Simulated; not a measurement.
Two states of BaFeO3

```yaml
crystal:
  lattice:
    - [4.07131, 0.00000, 0.00000]
    - [0.00000, 4.07131, 0.00000]
    - [0.00000, 0.00000, 8.14263]
  atoms:
    - { symbol: Fe, position: [0.50000, 0.50000, 0.25000] }
    - { symbol: Fe, position: [0.50000, 0.50000, 0.75000] }
    - { symbol: O, position: [0.50000, 0.50000, 0.00000] }
    - { symbol: O, position: [0.50000, 0.50000, 0.50000] }
    - { symbol: O, position: [0.00000, 0.50000, 0.25000] }
    - { symbol: O, position: [0.00000, 0.50000, 0.75000] }
    - { symbol: O, position: [0.50000, 0.00000, 0.25000] }
    - { symbol: O, position: [0.50000, 0.00000, 0.75000] }
    - { symbol: Ba, position: [0.00000, 0.00000, 0.00000] }
    - { symbol: Ba, position: [0.00000, 0.00000, 0.50000] }
```

Level: PBE, with U = 6.3 eV and J = 0.43 eV on Fe d (all-electron-ortho-atomic projectors); 420 eV; 6×6×3 Γ-centred mesh; fermi-dirac occupations (width 0.1 eV); the program, fixed geometry.

State A: Fe1 down, Fe2 up (collinear spin). State B: Fe1 up, Fe2 up (collinear spin).

Compare the two self-consistent states.

State B is lower by 9.7 meV an atom at zero smearing; in free energy at this smearing B lies -7.8 meV an atom from A. So small a gap isn't resolved on this mesh where a state is a metal.

```
state  free energy (meV/atom)  largest moment in a small sphere (μB)  net moment (μB/cell)  gap on mesh (eV)  pressure (GPa)  largest force (eV/Å)
    A                     7.8                                   3.82                  0.00             metal            -2.6                  0.00
    B                     0.0                                   3.83                  8.74             metal            -3.4                  0.00
```

Origin: a database entry at a rescaled volume. Caveats: another magnetic order, which this cell may not hold, can open a gap.

Time and hardware: of two timed runs behind this (inputs of 10 atoms), the shorter took 2.3 min of wall time and the longer 7 min, on 2 threads (processor not recorded). The program was a development build.
